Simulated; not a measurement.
Runs of the program on CsH. It takes space group Pm-3m (No. 221, cubic). The conventional cell has a = 3.818 Å, b = 3.818 Å, c = 3.818 Å, α = 90.00°, β = 90.00°, γ = 90.00°. Around Cs (site symmetry m-3m) lie 8 H at 3.31 Å. Around H (site symmetry m-3m) lie 8 Cs at 3.31 Å. The cell comes from a database or a generator and needn't be the stable form of this composition.

```tsv
task	level	potentials or basis	spin	cell	k mesh	cutoff (eV)	smearing	other keys	gap on the mesh (eV)	pressure (GPa)
atomic charges	LC-wPBE+D3(BJ)	built-in PAW	off	as given	4 × 4 × 4	420	gaussian 0.01 eV	accuracy = medium; scf.occupations.method = gaussian; …	(a)	-1.2
relaxation of cell and atoms	PBE+D4	built-in PAW	SOC, no magnetisation	relaxed	7 × 7 × 7	420	fixed	scf.initial_density.chi_scale = 0.1; scf.lower_state_search = standard	(c)	0.0
electron localisation function	PBE+D4	built-in PAW	SOC, no magnetisation	as given	7 × 7 × 7	420	tetrahedron	hamiltonian.xc = pbe; accuracy = high	3.08	-0.5
Born charges and dielectric tensor	B3LYP	built-in PAW earlier set	off	as given	4 × 4 × 4	800	fixed	-	(b)	-
projected density of states	r2SCANh+D3(BJ)-ATM	JTH PAW LDA	off	as given	4 × 4 × 4	1230	methfessel-paxton 0.025 eV	-	3.73	-0.3
```

Q: Fill in the values left out.

A: (a) 8.53; (b) 4.18; (c) 3.19.

Caveats: spin-orbit coupling is left out, which moves the levels of the heavy elements (some runs); the PAW data sets come from PBE, with cores solved anew for the run's functional, which leaves a small shift of forces and pressure (some runs); the thresholds are loose for stress (some runs); odd divisions of the mesh miss points on the zone boundary, where band edges often lie, so the gap on the mesh can be too wide (some runs); the plane-wave basis is chosen anew once the cell has moved, so the energies of steps on either side of that aren't comparable (some runs); with tetrahedron occupations forces and stress needn't match the slope of the energy (some runs).

A k mesh can miss the band edges, and rows without SOC leave out spin-orbit coupling on Cs.

Run times: 5 timed runs behind this (inputs of 2 atoms) needed 2.2 to 79 s of wall time each (median 19 s), on one thread of AMD EPYC 9R45 (Zen 5). Of these: PBE+D4 cell relaxation with spin-orbit coupling, 6.6 s. Launch command: `dft run input.yaml --threads 1 --pin off --max-ram 2560MiB --backend cpu --events-out ev --progress --plain --runs-dir out`. The hosts were shared, and the program was a development build.
